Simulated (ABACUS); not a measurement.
The system is SiOs.

```
Os Si
1.0
     2.93779    0.00000    0.00000
     0.00000    2.93779    0.00000
     0.00000    0.00000    2.93779
Os Si
1 1
Direct
  0.00000 0.00000 0.00000
  0.50000 0.50000 0.50000
```

The cell comes from a database or a generator and needn't be the stable form of this composition.

Base run:

| Quantity | Value |
| --- | --- |
| Program | ABACUS 3.10.1 |
| Functional | PBE |
| Potentials or basis | PseudoDojo NC SR 0.4.1 PBE standard |
| Cutoff | 1361 eV |
| Density cutoff | 5442 eV |
| Basis | TZDP LCAO (the cutoffs set its grid) |
| k mesh | 9 × 9 × 9 |
| Occupations | fermi-dirac, width 0.05 eV |
| Spin | no spin polarisation |

Its results: band gap on the k mesh none (metal or under the smearing width); pressure 6.7 GPa.

Task: The run is repeated on the same cell with these changes: basis from TZDP LCAO (the cutoffs set its grid) to DZP LCAO (the cutoffs set its grid); orbital files from Os Os_confined-atom_7au_4s3p3d1f.orb, Si Si_confined-atom_7au_3s3p2d1f.orb to Os Os_confined-atom_7au_3s2p2d1f.orb, Si Si_confined-atom_7au_2s2p1d.orb. What comes out?

Result: Band gap on the k mesh none (metal or under the smearing width); pressure 8.0 GPa.

Caveats: the atomic orbitals were generated for these runs and aren't a published set; the basis of atomic orbitals isn't converged, which shifts pressures, moduli and gaps.

Run times: of two timed runs behind this (PBE single point; inputs of 2 atoms), the shorter took 3.8 s of wall time and the longer 7.5 s, on 4 MPI ranks of AMD EPYC 7B13 (Zen 3). Launch command: `OMP_NUM_THREADS=1 mpirun -np 4 abacus > log`. The hosts were shared with other jobs, which can slow a run.
